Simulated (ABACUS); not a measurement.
The system is HfB.

```
Hf B
1.0
     0.00000    2.31000    2.31000
     2.31000    0.00000    2.31000
     2.31000    2.31000    0.00000
Hf B
1 1
Direct
  0.50000 0.50000 0.50000
  0.00000 0.00000 0.00000
```

```yaml
Program: ABACUS 3.10.1
Task: single point
Functional: PBE
Potentials_or_basis: PseudoDojo NC SR 0.4.1 PBE standard
Cutoff: 1034 eV
Density_cutoff: 4136 eV
Basis: plane waves
k_mesh: 10 × 10 × 10
Occupations: fermi-dirac, width 0.05 eV
Spin: no spin polarisation
```

On this cell: pressure 30.7 GPa; largest force zero by symmetry; band gap on the k mesh none (metal or under the smearing width).

The same run follows on a disturbed copy (atoms moved at random, drawn with an rms of 0.05 Å):

```xyz
2
Lattice="0.0000 2.3100 2.3100 2.3100 0.0000 2.3100 2.3100 2.3100 0.0000" Properties=species:S:1:pos:R:3 pbc="T T T"
Hf    2.3559    2.3221    2.3290
B    -0.0290   -0.0389   -0.0347
```

Question: What changes?

Answer: The energy (extrapolated to zero smearing) moves by +29.7 meV/atom; pressure 31.4 GPa; largest force 1.161 eV/Å; band gap on the k mesh none (metal or under the smearing width).

Forces on the atoms (eV/Å):
```
Hf  -0.829 -0.559 -0.589
B    0.829  0.559  0.589
```

Stress tensor (GPa, compression positive):
```
31.98 -0.53 -0.55
-0.53 31.08 -0.37
-0.55 -0.37 31.16
```

Caveats: the pressure on the cell as given is tens of GPa (some runs).

Cost: of two timed runs behind this (PBE single point; inputs of 2 atoms), the shorter took 5.7 s of wall time and the longer 35 s, on 4 MPI ranks of Intel Xeon Platinum 8488C (Sapphire Rapids). Launch command: `OMP_NUM_THREADS=1 mpirun -np 4 abacus > log`. The hosts were shared with other jobs.
